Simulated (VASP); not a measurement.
A run of VASP 6.6.1 is set up as follows.

File INCAR:

```
PREC     = Accurate       # precision mode
ENCUT    = 520            # plane-wave cutoff, eV
EDIFF    = 1E-6           # SCF threshold, eV
ISMEAR   = -1             # smearing method
SIGMA    = 0.05           # smearing width, eV
LREAL    = F              # projectors in reciprocal space
LASPH    = T              # aspherical terms in the spheres
NELM     = 100            # most SCF steps
ALGO     = Normal         # electronic algorithm
ISIF     = 2              # what is computed and relaxed
LWAVE    = F              # write WAVECAR
LCHARG   = T              # write CHGCAR
GGA      = PE             # functional
LELF     = T              # ELF
LVHAR    = T            
NBANDS   = 57             # bands
```

KPOINTS

```
regular mesh
0
Gamma
  5 5 5
```

The input POSCAR:

```
Ta3Sn
1.0
    5.2760000000      0.0000000000      0.0000000000
    0.0000000000      5.2760000000      0.0000000000
    0.0000000000      0.0000000000      5.2760000000
Ta Sn
6 2
Direct
    0.2500000000      0.0000000000      0.5000000000
    0.5000000000      0.7500000000      0.0000000000
    0.7500000000      0.0000000000      0.5000000000
    0.5000000000      0.2500000000      0.0000000000
    0.0000000000      0.5000000000      0.7500000000
    0.0000000000      0.5000000000      0.2500000000
    0.0000000000      0.0000000000      0.0000000000
    0.5000000000      0.5000000000      0.5000000000
```

Potentials or basis: VASP PAW PBE potentials, release 64 (Ta_pv, Sn_d).

Command:

```bash
$ cat potpaw_PBE.64/Ta_pv/POTCAR potpaw_PBE.64/Sn_d/POTCAR > POTCAR
$ mpirun -np 1 vasp_std > vasp.out
```

Question: What does it give for the pressure?

Answer: 5.0 GPa.

Question: Predict the band gap on the k mesh.

Answer: None (metal or under the smearing width).

Spin-orbit coupling is left out, which matters for the levels of Ta.

Timing: the PBE single point behind this (8 atoms in its input) needed 78 s of wall time on one MPI rank of Intel Xeon Platinum 8259CL (Skylake/Cascade Lake). The host was shared with other jobs.
